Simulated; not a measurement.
# Cu3Pt (Pm-3m): further runs

Runs on Cu3Pt. Level: PBEsol. Tasks: single point.

All numbers are computed with an electronic-structure code; they aren't measurements. Logs are shortened: lines on timing, memory, paths and dates and some standing lists are left out, and cuts for length are marked.

### 1 Starting point

It takes space group Pm-3m (No. 221, cubic). Conventional cell: a = 3.710 Å, b = 3.710 Å, c = 3.710 Å, α = 90.00°, β = 90.00°, γ = 90.00°. Pt (site symmetry m-3m) has 12 Cu at 2.62 Å as nearest neighbours. Cu (site symmetry 4/mmm) has 4 Pt at 2.62 Å and 8 Cu at 2.62 Å as nearest neighbours.

### 2 Single point, PBEsol, 12.76 Å³/atom

The input, input.yaml:

```yaml
crystal:
  lattice:
    - [3.71, -0.0742, 0.0]
    - [-0.0742, 3.71, 0.0]
    - [0.0, 0.0, 3.71]
  atoms:
    - { symbol: Pt, position: [0.0, 0.0, 0.0] }
    - { symbol: Cu, position: [0.5, 0.5, 0.0] }
    - { symbol: Cu, position: [0.5, 0.0, 0.5] }
    - { symbol: Cu, position: [0.0, 0.5, 0.5] }
hamiltonian:
  xc: pbesol
  pseudopotentials: { kind: paw }
kpoints:
  mp_grid: { grid: [6, 6, 6] }
scf:
  occupations: { method: fermi_dirac, width: 0.05 }
output:
  forces: true
  stress: true
  eigenvalues: true
  write_density: true
  write_potential: true
  elf: true
  volumetric_format: npy
```

Potentials or basis: built-in PAW.

Launch:

```sh
> dft run input.yaml --threads 2 --pin off --max-ram 5632MiB --backend cpu --events-out ev --progress --plain --runs-dir out
```

Standard output:

```text
Warning: RAYON_NUM_THREADS=2 ignored (pool sized by the plan → 2); use --threads N
Engine: dft, x86_64-unknown-linux-gnu
Pseudopotentials: kind: paw
Pseudopotential: Pt, paw, valence charge 18, recommended cutoff 420 eV (normal), Pt.paw
Pseudopotential: Cu, paw, valence charge 19, recommended cutoff 420 eV (normal), Cu.paw
Functional definition: PBEsol
  exchange = pbesol_x
  correlation = pbesol_c
Crystal: 4 atoms, lattice volume = 51.044 Å³
Basis set: ecut = 420 eV, 989 PW (Γ), exchange–correlation on 50×50×50 points (8 copies of the dense FFT grid, shifted against one another)
Bands: 45, of which v1, the nominal top of the filled ones, is band 38 counted from 1 (37 counted from 0)
Symmetry: 8 space group operations
Space group: Cmmm (ITA 65), of the structure as read, at distance tolerance 3.7e-5 Å
k-points: 52 of 216
Non-local potential: Pt, projectors of the file, l = 0: 3, l = 1: 2, l = 2: 2, l = 3: 1
Non-local potential: Cu, projectors of the file, l = 0: 3, l = 1: 2, l = 2: 3, l = 3: 1
PAW form: soft (Blöchl's): semilocal exchange-correlation on the pseudo side does not see the compensation charge
PAW frozen core: Pt, regenerated for the run's functional, and the local potential with it (the file was generated under x = pbe(κ = 0.804, μ = 0.2195149727645171), c = pbe(β = 0.06672455060314922))
PAW frozen core: Cu, regenerated for the run's functional, and the local potential with it (the file was generated under x = pbe(κ = 0.804, μ = 0.2195149727645171), c = pbe(β = 0.06672455060314922))
PAW one-centre angular grid: Pt, 590 points (default); XC on 64 Gauss nodes
PAW one-centre angular grid: Cu, 590 points (default); XC on 64 Gauss nodes
Initial density: superposition of atomic densities (neutral atoms: chi_scale 0, normalization atom), corrected by the library's trained network
Initial wavefunctions: pseudopotential atomic-orbital guess
Functional: x = pbesol(κ = 0.804, μ = 0.12345679012345678), c = pbesol(β = 0.046)
SCF iter   1: F=—  HF=-32150.645737 eV  |F-HF|=—  |Δ(HF+E_count)|=         —  Δρ=2.03e-2  dr2=1.16e-1  ethr=1.77e-3  ⟨swp⟩=6.1  Hψ=7842  notcnv=0  defer=14
preconditioner: auto → Kerker (q_TF=auto, 2.909 Å⁻¹)  [metal: Δε(μ)=0.013 eV  Ē_g=9.654 eV  σ=0.050 eV  W_gap=0.07  n_scr=22 (ndim 8)  ℏωp=34.1 eV  f_vac=0.000  D(μ)=1.57/eV (n_scr^D=8)]
SCF iter   2: F=—  HF=-32150.623541 eV  |F-HF|=—  |Δ(HF+E_count)|=   2.22e-2  Δρ=3.11e-3  dr2=4.05e-3  ethr=1.55e-4  ⟨swp⟩=2.0  Hψ=3897  notcnv=0  defer=108
SCF iter   3: F=—  HF=-32150.622099 eV  |F-HF|=—  |Δ(HF+E_count)|=   1.44e-3  Δρ=2.52e-3  dr2=2.40e-3  ethr=5.40e-6  ⟨swp⟩=2.8  Hψ=3820  notcnv=0  defer=108
SCF iter   4: F=—  HF=-32150.621307 eV  |F-HF|=—  |Δ(HF+E_count)|=   7.92e-4  Δρ=3.22e-4  dr2=3.54e-5  ethr=3.19e-6  ⟨swp⟩=2.1  Hψ=2861  notcnv=0  defer=108
SCF iter   5: F=—  HF=-32150.621353 eV  |F-HF|=—  |Δ(HF+E_count)|=   4.60e-5  Δρ=1.46e-4  dr2=7.44e-6  ethr=4.71e-8  ⟨swp⟩=2.0  Hψ=4183  notcnv=0  defer=108
SCF iter   6: F=—  HF=-32150.621352 eV  |F-HF|=—  |Δ(HF+E_count)|=   2.15e-7  Δρ=1.07e-4  dr2=3.95e-6  ethr=9.92e-9  ⟨swp⟩=2.0  Hψ=3242  notcnv=0  defer=108
SCF iter   7: F=—  HF=-32150.621352 eV  |F-HF|=—  |Δ(HF+E_count)|=   6.91e-7  Δρ=2.52e-5  dr2=2.29e-7  ethr=5.27e-9  ⟨swp⟩=2.0  Hψ=3012  notcnv=0  defer=108
SCF iter   8: F=-32150.621352 eV  HF=-32150.621352 eV  |F-HF|=5.77e-9  |Δ(HF+E_count)|=  1.89e-10  Δρ=5.04e-6  dr2=1.08e-8  ethr=1.33e-10  ⟨swp⟩=10.7  Hψ=15387  notcnv=0
SCF 1 converged in 8 iterations: F = -32150.621352 eV  dr2 = 1.08e-8
SCF converged after 8 iterations
Free energy (F): -32150.621352 eV
Harris-Foulkes:  -32150.621352 eV  (|F-HF|=5.77e-9)
Internal energy: -32150.609072 eV  (E = F + TS)
E sigma→0 (E₀):  -32150.615212 eV
Entropy (-TS):   -0.012280 eV (-3.070 meV/atom)
Fermi energy:    17.905778 eV
--- Per-component energies (eV) ---
  E_band       = -1199.135379
  E_kinetic    = 1538.135199
  E_local      = -13834.813348  (includes V_loc(G=0)·N_el)
  E_nonlocal   = 1380.923385
  E_hartree    = 6004.442637
  E_xc         = -527.070693
  E_vxc        = -648.107472  (∫ρ·V_xc dr)
  E_paw        = -14197.967227  (= ΣΔE_a)
  E_vpaw       = -1644.165025  (= ΣTr[D̂ρ^β])
  E_aug_tail   = 0.000885  (compensation charges beyond the density's cutoff)
  E_ewald      = -12515.165498
  E_core_change = 0.905588  (= ΣΔE_core)
  E_smearing   = -0.012280  (= −TS)
  E_closure    = 0.000000  (closes the sum)
  Σ components = -32150.621352   (vs F -32150.621352, Δ=0.00e0)
--- Forces (eV/Å), atoms counted from 1 ---
  atom   1  Pt     0.00000000    -0.00000000     0.00000000
  atom   2  Cu     0.00000000     0.00000000     0.00000000
  atom   3  Cu    -0.00000000     0.00000000     0.00000000
  atom   4  Cu    -0.00000000     0.00000000     0.00000000
  max |Σ_I F_I| component: 1.26e-29 eV/Å
--- Stress (GPa, compression-positive) ---
       -6.160241       3.418476       0.000000
        3.418476      -6.160241       0.000000
        0.000000       0.000000      -6.551419
  P = ⅓ Tr σ = -6.2906 GPa (-62.906 kbar)
--- Band table (eV; the first three rows and the last of 52) ---
  k-point 0: bands = ["-93.8632", "-93.8545", "-93.8514", "-79.9841", "-51.4346", "-51.4119", "-51.4067", "-51.3786", "-51.3780", "-51.3721", "-51.3677", "-51.3576", "-51.3476", "-34.1823", "-34.1707", "-34.1646", "8.6997", "12.5341", "12.5346", "13.3902", "13.3940", "13.4137", "13.6307", "15.1952", "15.2825", "15.4260", "16.2152", "16.2209", "16.6609", "16.7970", "16.8042", "16.8058", "17.3156", "17.3307", "17.8531", "17.8772", "17.8821", "19.7590", "19.7858", "19.8376", "25.0966", "26.7925", "26.7933", "29.0741", "29.5494"]
  k-point 1: bands = ["-93.8628", "-93.8545", "-93.8519", "-79.9840", "-51.4336", "-51.4084", "-51.4042", "-51.3787", "-51.3780", "-51.3717", "-51.3703", "-51.3613", "-51.3490", "-34.1823", "-34.1728", "-34.1647", "9.0446", "12.6696", "12.6943", "13.4925", "13.5039", "13.5378", "13.7219", "15.1743", "15.2855", "15.5086", "16.1258", "16.2449", "16.4287", "16.4299", "16.5744", "16.8026", "17.0850", "17.2187", "17.2515", "17.2758", "17.8604", "18.4162", "20.8382", "20.9029", "25.6446", "26.4676", "28.2784", "29.0793", "29.3722"]
  k-point 2: bands = ["-93.8618", "-93.8545", "-93.8529", "-79.9840", "-51.4313", "-51.3986", "-51.3973", "-51.3789", "-51.3779", "-51.3771", "-51.3713", "-51.3708", "-51.3521", "-34.1824", "-34.1770", "-34.1647", "10.0148", "12.6338", "13.0694", "13.7430", "13.8314", "13.9049", "14.0398", "14.9035", "15.5013", "15.5591", "15.5814", "15.7482", "15.8827", "16.1972", "16.2517", "16.3684", "16.5744", "16.6871", "16.8002", "16.9514", "17.0127", "17.8352", "22.7536", "22.8098", "25.8727", "26.0198", "27.3254", "27.5017", "28.2278"]
  k-point 51: bands = ["-93.8588", "-93.8569", "-93.8535", "-79.9838", "-51.4439", "-51.4094", "-51.4015", "-51.4012", "-51.3774", "-51.3633", "-51.3591", "-51.3529", "-51.3494", "-34.1878", "-34.1765", "-34.1707", "12.3824", "12.4031", "12.4500", "13.1459", "14.9445", "14.9594", "15.1472", "15.2724", "15.3065", "15.3893", "15.4087", "15.4450", "16.6353", "16.6742", "16.7132", "17.0511", "17.1617", "17.2024", "17.2820", "17.3414", "17.4695", "17.4795", "17.5894", "17.7310", "21.6573", "23.1433", "23.4516", "23.6187", "36.4373"]
```

rho_z.tsv:

```text
# z_ang	rho[e/angstrom^3]
# format = dft-planar-average/11
# lattice	3.710000000	-0.074200000	0.000000000
# lattice	-0.074200000	3.710000000	0.000000000
# lattice	0.000000000	0.000000000	3.710000000
# sites	4
# site	78	0.000000000	0.000000000	0.000000000
# site	29	1.817900000	1.817900000	0.000000000
# site	29	1.855000000	-0.037100000	1.855000000
# site	29	-0.037100000	1.855000000	1.855000000
0.000000	3.088672e0
0.148400	2.713453e0
0.296800	1.924668e0
0.445200	1.219600e0
0.593600	7.537250e-1
0.742000	4.862684e-1
[... 17 lines left out ...]
3.413200	1.924668e0
3.561600	2.713453e0
```

v_z.tsv:

```text
# z_ang	v_es[eV]	v_tot[eV]
# format = dft-planar-average/11
# xc	pbesol
# density_cutoff_ev	1680
# datasets	Pt=:simpson_from_first_knot:soft:shift=-937721	Cu=:simpson_from_first_knot:soft:shift=-1116002
# lattice	3.710000000	-0.074200000	0.000000000
# lattice	-0.074200000	3.710000000	0.000000000
# lattice	0.000000000	0.000000000	3.710000000
# sites	4
# site	78	0.000000000	0.000000000	0.000000000
# site	29	1.817900000	1.817900000	0.000000000
# site	29	1.855000000	-0.037100000	1.855000000
# site	29	-0.037100000	1.855000000	1.855000000
0.000000	-6.010468e-2	-1.521095e1
0.148400	6.789189e-1	-1.426730e1
0.296800	2.839519e0	-1.153390e1
0.445200	6.175776e0	-7.378089e0
0.593600	1.014366e1	-2.508994e0
0.742000	1.378671e1	1.954458e0
[... 17 lines left out ...]
3.413200	2.839519e0	-1.153390e1
3.561600	6.789189e-1	-1.426730e1
```

Wall time 8.6 s (2 threads of Intel Xeon at 2.50GHz (Skylake/Cascade Lake), shared host); peak memory 0.43 GiB.

Results:

| Item | Value |
| --- | --- |
| Free energy | -32150.6214 eV |
| Pressure | -6.3 GPa |
| Band gap on the k mesh | none (metal or under the smearing width) |

Caveat: the PAW data sets come from PBE, with cores solved anew for the run's functional, which leaves a small shift of forces and pressure.

### 3 Single point, PBEsol, 12.76 Å³/atom

input.yaml, as its differences from that of step 2:

```diff
@@ -2,4 +2,4 @@
   lattice:
-    - [3.71, -0.0742, 0.0]
-    - [-0.0742, 3.71, 0.0]
+    - [3.71, -0.0371, 0.0]
+    - [-0.0371, 3.71, 0.0]
     - [0.0, 0.0, 3.71]
@@ -21,5 +21 @@
   eigenvalues: true
-  write_density: true
-  write_potential: true
-  elf: true
-  volumetric_format: npy
```

Potentials or basis: built-in PAW.

Launch:

```sh
> dft run input.yaml --threads 2 --pin off --max-ram 5632MiB --backend cpu --events-out ev --progress --plain --runs-dir out
```

Wall time 7.3 s (2 threads of Intel Xeon at 2.50GHz (Skylake/Cascade Lake), shared host); peak memory 0.42 GiB.

The run converged. Its results:

| Property | Result |
| --- | --- |
| Free energy | -32150.6367 eV |
| Pressure | -6.5 GPa |
| Band gap on the k mesh | none (metal or under the smearing width) |

Caveat: the PAW data sets come from PBE, with cores solved anew for the run's functional, which leaves a small shift of forces and pressure.
